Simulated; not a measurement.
Density of states of C (P6_3/mmc, a = 2.465 Å, b = 2.465 Å, c = 6.741 Å, α = 90.00°, β = 90.00°, γ = 120.00°), in states per eV and primitive cell, averaged over bins of 0.5 eV. Level of theory: DFT PBE+D3(BJ), scalar-relativistic, plane waves, PAW.

Settings: cutoff 420 eV, Γ-centred mesh 21×21×6 on the computed 4-atom cell, Gaussian smearing of 0.10 eV; no spin polarisation.

The cell is relaxed at this level. The states (both spins) are summed by tetrahedra on a 32×32×9 mesh at the self-consistent density. Energies are bin centres; the table starts no lower than −8 eV and ends at 6 eV, or lower where the solved bands end.

The gap is zero at this level, with almost no states at the Fermi level.

```
E − E_F (eV) total C 2p C 2s
       -7.80   1.12  1.00  0.11
       -7.30   1.34  1.23  0.10
       -6.80   1.61  1.51  0.08
       -6.30   2.07  1.99  0.06
       -5.80   1.49  1.44  0.05
       -5.30   1.35  1.31  0.03
       -4.80   1.28  1.25  0.02
       -4.30   1.18  1.16  0.02
       -3.80   1.13  1.12  0.01
       -3.30   1.12  1.11  0.00
       -2.80   0.82  0.82  0.00
       -2.30   0.88  0.88  0.00
       -1.80   0.57  0.57  0.00
       -1.30   0.34  0.34  0.00
       -0.80   0.19  0.19  0.00
       -0.30   0.07  0.07  0.00
        0.20   0.04  0.04  0.00
        0.70   0.16  0.16  0.00
        1.20   0.41  0.40  0.00
        1.70   0.95  0.91  0.00
        2.20   0.77  0.74  0.00
        2.70   0.59  0.56  0.00
        3.20   0.51  0.49  0.00
        3.70   0.46  0.44  0.00
        4.20   0.43  0.40  0.00
        4.70   0.48  0.37  0.00
        5.20   0.50  0.35  0.00
        5.70   0.52  0.33  0.00
```

The columns after the total are the Löwdin projections on the occupied valence shells of the potentials. The rest of the total lies in shells that are empty in the free atom, which aren't projected, and between the atoms.

Timing: a run of the PBE+D3(BJ) single point behind this (4 atoms in its input) took 48 s of wall time on one thread of Arm Neoverse V2. The command was `dft run input.yaml --threads 1 --pin off --max-ram 2560MiB --backend cpu --events-out ev --progress --plain --runs-dir out`. The host was shared with other jobs. The program was a development build.
